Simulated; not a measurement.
# SnAs: pressure against volume

How stiff is SnAs, and at what volume does the pressure vanish? The cell is scaled evenly, atoms carried along, and solved with LAPW, PAW and all-electron datasets made for the crystal.

The COD entry's cell or inner coordinates are ideal or old and differ from later refinements, so a difference from it is no clean test against experiment.

Method: DFT PBE, scalar-relativistic.

## 1. The starting structure

The structure is cubic, space group Fm-3m (No. 225). The conventional cell has a = 5.681 Å, b = 5.681 Å, c = 5.681 Å, α = 90.00°, β = 90.00°, γ = 90.00°. Around Sn (site symmetry m-3m) lie 6 As at 2.84 Å. Around As (site symmetry m-3m) lie 6 Sn at 2.84 Å.

Coordinates:

```cif
data_structure
_symmetry_space_group_name_H-M 'P 1'
_symmetry_Int_Tables_number 1
_cell_length_a 4.0171
_cell_length_b 4.0171
_cell_length_c 4.0171
_cell_angle_alpha 60.000
_cell_angle_beta 60.000
_cell_angle_gamma 60.000
_cell_volume 45.84
loop_
_atom_site_label
_atom_site_type_symbol
_atom_site_fract_x
_atom_site_fract_y
_atom_site_fract_z
_atom_site_occupancy
Sn1 Sn 0.00000 0.00000 0.00000 1
As1 As 0.50000 0.50000 0.50000 1
```

The cell is a deposited one (Crystallography Open Database entry 9008723); the temperature and pressure of the measurement aren't taken into account, and nothing was relaxed.

Atoms are numbered in the order of the input: Sn1, As2.

## 2. Volume × 0.95, LAPW

Input file input.yaml:

```yaml
crystal:
  lattice:
    - [0.0, 2.7923466297, 2.7923466297]
    - [2.7923466297, 0.0, 2.7923466297]
    - [2.7923466297, 2.7923466297, 0.0]
  atoms:
    - { symbol: Sn, position: [0.0, 0.0, 0.0] }
    - { symbol: As, position: [0.5, 0.5, 0.5] }
kpoints:
  mp_grid: { grid: [11, 11, 11] }
scf:
  occupations: { method: fermi_dirac, width: 0.05 }
hamiltonian:
  xc: pbe
  pseudopotentials: { kind: all_electron, lapw: { basis_error: 0.0005 } }
output:
  forces: true
  stress: true
  eigenvalues: true
```

Run with:

```sh
$ dft run input.yaml --threads 1 --pin off --max-ram 2048MiB --backend cpu --events-out ev --progress --plain --runs-dir out
```

The program printed, cut to the lines that bear on the results:

```text
LAPW: plane waves up to 8.225 Å⁻¹, error target 5.0e-4 eV per atom; small_component_spin mean_spin; As in spheres of 1.352 Å, 23 of its electrons in bands, Dirac shells []; Sn in spheres of 1.441 Å, 22 of its electrons in bands, Dirac shells []
[...]
Pseudopotentials: kind: all_electron
Pseudopotential: Sn, LAPW, valence charge 22, Koelling and Harmon's equation, gaussian nucleus
Pseudopotential: As, LAPW, valence charge 23, Koelling and Harmon's equation, gaussian nucleus
Functional definition: PBE
[...]
Crystal: 2 atoms, lattice volume = 43.545 Å³
Basis set: ecut = 257.7668005869075 eV, 411 PW (Γ), exchange–correlation at level 2
Bands: 27, of which v1, the nominal top of the filled ones, is band 23 counted from 1 (22 counted from 0)
Symmetry: 48 space group operations
Space group: Fm-3m (ITA 225), of the structure as read, at distance tolerance 3.5e-5 Å
k-points: 56 of 1331
[...]
SCF iter   1: F=—  HF=-229613.446427 eV  |F-HF|=—  |Δ(HF+E_count)|=         —  Δρ=2.15e-2  dr2=3.44e-1  ethr=7.64e-4  ⟨swp⟩=2.2  Hψ=9640  notcnv=0
[...]
SCF iter   9: F=-229613.342000 eV  HF=-229613.342000 eV  |F-HF|=7.74e-9  |Δ(HF+E_count)|=   1.76e-7  Δρ=1.18e-5  dr2=9.56e-8  ethr=2.10e-9  ⟨swp⟩=3.0  Hψ=4531  notcnv=0
[...]
SCF converged after 9 iterations
Free energy (F): -229613.342000 eV
[...]
E sigma→0 (E₀):  -229613.340046 eV
Entropy (-TS):   -0.003908 eV (-1.954 meV/atom)
Fermi energy:    14.591418 eV
[...]
--- Forces (eV/Å), atoms counted from 1 ---
  atom   1  Sn     0.00000000    -0.00000000     0.00000000
  atom   2  As    -0.00000000    -0.00000000    -0.00000000
[...]
--- Stress (GPa, compression-positive) ---
        9.670485       0.000000       0.000000
        0.000000       9.670485       0.000000
        0.000000       0.000000       9.670485
  P = ⅓ Tr σ = 9.6705 GPa (96.705 kbar)
--- Band table (eV; the first three rows and the last of 56) ---
[...]
```

Wall time 16 s (1 thread, shared host).

Result: pressure 9.67 GPa; no gap.

## 3. Volume × 0.95, PAW

Edit input.yaml of step 2 so:

```diff
@@ -14,3 +14,3 @@
   xc: pbe
-  pseudopotentials: { kind: all_electron, lapw: { basis_error: 0.0005 } }
+  pseudopotentials: { kind: paw }
 output:
@@ -19 +19,6 @@
   eigenvalues: true
+  efg: { contact_densities: true }
+  write_density: true
+  write_potential: true
+  elf: true
+  volumetric_format: npy
```

Run with:

```sh
$ dft run input.yaml --threads 1 --pin off --max-ram 2048MiB --backend cpu --events-out ev --progress --plain --runs-dir out
```

The program printed, cut to the lines that bear on the results:

```text
Sn: output.efg is read without spin–orbit coupling, which moves field gradients at and beside such atoms by some per cent and up to a factor of two; PAW files take it under magnetization.noncollinear and magnetization.spin_orbit
[...]
Pseudopotentials: kind: paw
Pseudopotential: Sn, paw, valence charge 14, recommended cutoff 420 eV (normal)
Pseudopotential: As, paw, valence charge 15, recommended cutoff 420 eV (normal)
[... 1 set-up line as earlier in the session ...]
[...]
Crystal: 2 atoms, lattice volume = 43.545 Å³
Basis set: ecut = 420 eV, 869 PW (Γ), exchange–correlation on 54×54×54 points (8 copies of the dense FFT grid, shifted against one another)
Bands: 19, of which v1, the nominal top of the filled ones, is band 15 counted from 1 (14 counted from 0)
[... 2 set-up lines as earlier in the session ...]
k-points: 56 of 1331
[...]
  atom   1  Sn    -0.00000000     0.00000000     0.00000000
  atom   2  As     0.00000000    -0.00000000     0.00000000
[...]
--- Stress (GPa, compression-positive) ---
        9.680050      -0.000000       0.000000
        0.000000       9.680050      -0.000000
        0.000000      -0.000000       9.680050
  P = ⅓ Tr σ = 9.6800 GPa (96.800 kbar)
--- PAW observables at the nuclei: V_zz in 10²¹ V/m², potentials from the cell's mean, atoms counted from 1 ---
  atom   1  Sn V_zz =    +0.000000   η = 0.0000   by run symmetry: forbidden
            electrostatic potential = -8175.222131 V   contact ρ = 1236401.271385 e/Å³
  atom   2  As V_zz =    -0.000000   η = 0.0000   by run symmetry: forbidden
            electrostatic potential = -4519.241368 V   contact ρ = 235509.040468 e/Å³
--- Band table (eV; the first three rows and the last of 56) ---
  k-point 0: bands = ["-23.2610", "-23.2610", "-23.2525", "-23.2525", "-23.2525", "-9.3267", "-9.3267", "-9.3152", "-9.3152", "-9.3152", "-1.4698", "10.2091", "11.1138", "11.1138", "11.1138", "18.1471", "18.1471", "18.1471", "18.3365"]
[...]
```

Wall time 5.5 s (1 thread, shared host).

Result: pressure 9.68 GPa; no gap.

## 4. Volume × 0.95, crystal datasets

Edit input.yaml of step 3 so:

```diff
@@ -14,3 +14,3 @@
   xc: pbe
-  pseudopotentials: { kind: paw }
+  pseudopotentials: { kind: all_electron, datasets: crystal }
 output:
@@ -20,5 +20 @@
   efg: { contact_densities: true }
-  write_density: true
-  write_potential: true
-  elf: true
-  volumetric_format: npy
```

Run with:

```sh
$ dft run input.yaml --threads 1 --pin off --max-ram 2048MiB --backend cpu --events-out ev --progress --plain --runs-dir out
```

The program printed, cut to the lines that bear on the results:

```text
[...]
Sn: output.efg is read without spin–orbit coupling, which moves field gradients at and beside such atoms by some per cent and up to a factor of two; PAW files take it under magnetization.noncollinear and magnetization.spin_orbit
[...]
[... 1 set-up line as earlier in the session ...]
Pseudopotential: Sn, paw, valence charge 14, recommended cutoff 260 eV (normal), Koelling and Harmon's equation, gaussian nucleus
Pseudopotential: As, paw, valence charge 15, recommended cutoff 260 eV (normal), Koelling and Harmon's equation, gaussian nucleus
[... 1 set-up line as earlier in the session ...]
[...]
Crystal: 2 atoms, lattice volume = 43.545 Å³
Basis set: ecut = 260 eV, 411 PW (Γ), exchange–correlation on 48×48×48 points (8 copies of the dense FFT grid, shifted against one another)
Bands: 14, of which v1, the nominal top of the filled ones, is band 10 counted from 1 (9 counted from 0)
[... 1 set-up line as earlier in the session ...]
[...]
  atom   1  Sn    -0.00000000     0.00000000    -0.00000000
  atom   2  As     0.00000000     0.00000000    -0.00000000
[...]
--- Stress (GPa, compression-positive) ---
        9.669893      -0.000000       0.000000
        0.000000       9.669893      -0.000000
       -0.000000      -0.000000       9.669893
  P = ⅓ Tr σ = 9.6699 GPa (96.699 kbar)
  It holds what live shells' own plane waves past their cutoff add
--- PAW observables at the nuclei: V_zz in 10²¹ V/m², potentials from the cell's mean, atoms counted from 1 ---
  atom   1  Sn V_zz =    +0.000000   η = 0.0000   by run symmetry: forbidden
            electrostatic potential = -8175.118653 V   contact ρ = 1236313.353459 e/Å³
  atom   2  As V_zz =    +0.000000   η = 0.0000   by run symmetry: forbidden
            electrostatic potential = -4519.172548 V   contact ρ = 235580.352949 e/Å³
--- Band table (eV; the first three rows and the last of 56) ---
  k-point 0: bands = ["-7.1773", "-7.1773", "-7.1657", "-7.1657", "-7.1657", "0.6890", "12.3680", "13.2714", "13.2714", "13.2714", "20.3050", "20.3050"]
[...]
```

It took 8 s on 1 thread, shared host.

Result: pressure 9.67 GPa; no gap.

## 5. Volume × 0.975, LAPW

Input file input.yaml:

```yaml
crystal:
  lattice:
    - [0.0, 2.8166291235, 2.8166291235]
    - [2.8166291235, 0.0, 2.8166291235]
    - [2.8166291235, 2.8166291235, 0.0]
  atoms:
    - { symbol: Sn, position: [0.0, 0.0, 0.0] }
    - { symbol: As, position: [0.5, 0.5, 0.5] }
kpoints:
  mp_grid: { grid: [11, 11, 11] }
scf:
  occupations: { method: fermi_dirac, width: 0.05 }
hamiltonian:
  xc: pbe
  pseudopotentials: { kind: all_electron, lapw: { basis_error: 0.0005 } }
output:
  forces: true
  stress: true
  eigenvalues: true
```

Run with:

```sh
$ dft run input.yaml --threads 1 --pin off --max-ram 2048MiB --backend cpu --events-out ev --progress --plain --runs-dir out
```

The program printed, cut to the lines that bear on the results:

```text
LAPW: plane waves up to 8.134 Å⁻¹, error target 5.0e-4 eV per atom; small_component_spin mean_spin; As in spheres of 1.363 Å, 23 of its electrons in bands, Dirac shells []; Sn in spheres of 1.454 Å, 22 of its electrons in bands, Dirac shells []
[...]
[... 4 set-up lines as earlier in the session ...]
[...]
Crystal: 2 atoms, lattice volume = 44.691 Å³
Basis set: ecut = 252.07833500590093 eV, 411 PW (Γ), exchange–correlation at level 2
Bands: 27, of which v1, the nominal top of the filled ones, is band 23 counted from 1 (22 counted from 0)
[... 2 set-up lines as earlier in the session ...]
k-points: 56 of 1331
[...]
SCF iter   1: F=—  HF=-229613.504882 eV  |F-HF|=—  |Δ(HF+E_count)|=         —  Δρ=2.10e-2  dr2=3.42e-1  ethr=7.59e-4  ⟨swp⟩=2.2  Hψ=9628  notcnv=0
[...]
SCF iter  10: F=-229613.401525 eV  HF=-229613.401525 eV  |F-HF|=1.11e-9  |Δ(HF+E_count)|=   3.96e-9  Δρ=2.13e-6  dr2=1.70e-9  ethr=2.32e-10  ⟨swp⟩=2.0  Hψ=4408  notcnv=0
[...]
SCF converged after 10 iterations
Free energy (F): -229613.401525 eV
[...]
E sigma→0 (E₀):  -229613.399511 eV
Entropy (-TS):   -0.004029 eV (-2.014 meV/atom)
Fermi energy:    14.075720 eV
[...]
--- Forces (eV/Å), atoms counted from 1 ---
  atom   1  Sn     0.00000000     0.00000000    -0.00000000
  atom   2  As    -0.00000000    -0.00000000    -0.00000000
[...]
--- Stress (GPa, compression-positive) ---
        7.041142       0.000000      -0.000000
        0.000000       7.041142      -0.000000
       -0.000000      -0.000000       7.041142
  P = ⅓ Tr σ = 7.0411 GPa (70.411 kbar)
--- Band table (eV; the first three rows and the last of 56) ---
[...]
```

It took 22 s on 1 thread, shared host.

Read from it: pressure 7.04 GPa; no gap.

## 6. Volume × 0.975, PAW

Edit input.yaml of step 5 so:

```diff
@@ -14,3 +14,3 @@
   xc: pbe
-  pseudopotentials: { kind: all_electron, lapw: { basis_error: 0.0005 } }
+  pseudopotentials: { kind: paw }
 output:
@@ -19 +19,2 @@
   eigenvalues: true
+  efg: { contact_densities: true }
```

Run with:

```sh
$ dft run input.yaml --threads 1 --pin off --max-ram 2048MiB --backend cpu --events-out ev --progress --plain --runs-dir out
```

The program printed, cut to the lines that bear on the results:

```text
Sn: output.efg is read without spin–orbit coupling, which moves field gradients at and beside such atoms by some per cent and up to a factor of two; PAW files take it under magnetization.noncollinear and magnetization.spin_orbit
[...]
[... 4 set-up lines as earlier in the session ...]
[...]
Crystal: 2 atoms, lattice volume = 44.691 Å³
Basis set: ecut = 420 eV, 893 PW (Γ), exchange–correlation on 54×54×54 points (8 copies of the dense FFT grid, shifted against one another)
Bands: 19, of which v1, the nominal top of the filled ones, is band 15 counted from 1 (14 counted from 0)
[... 2 set-up lines as earlier in the session ...]
k-points: 56 of 1331
[...]
  atom   1  Sn    -0.00000000     0.00000000     0.00000000
  atom   2  As     0.00000000    -0.00000000     0.00000000
[...]
--- Stress (GPa, compression-positive) ---
        7.048197       0.000000       0.000000
       -0.000000       7.048197       0.000000
        0.000000       0.000000       7.048197
  P = ⅓ Tr σ = 7.0482 GPa (70.482 kbar)
--- PAW observables at the nuclei: V_zz in 10²¹ V/m², potentials from the cell's mean, atoms counted from 1 ---
  atom   1  Sn V_zz =    -0.000000   η = 0.0000   by run symmetry: forbidden
            electrostatic potential = -8174.719940 V   contact ρ = 1236403.141398 e/Å³
  atom   2  As V_zz =    -0.000000   η = 0.0000   by run symmetry: forbidden
            electrostatic potential = -4518.754446 V   contact ρ = 235509.718123 e/Å³
--- Band table (eV; the first three rows and the last of 56) ---
  k-point 0: bands = ["-23.6736", "-23.6736", "-23.6660", "-23.6660", "-23.6660", "-9.7417", "-9.7417", "-9.7316", "-9.7316", "-9.7316", "-1.6902", "9.5701", "10.7115", "10.7115", "10.7115", "17.5872", "17.5872", "17.5872", "17.9031"]
[...]
```

It took 6.2 s on 1 thread, shared host.

In short: pressure 7.05 GPa; no gap.

(Continued in part 2 of 2.)
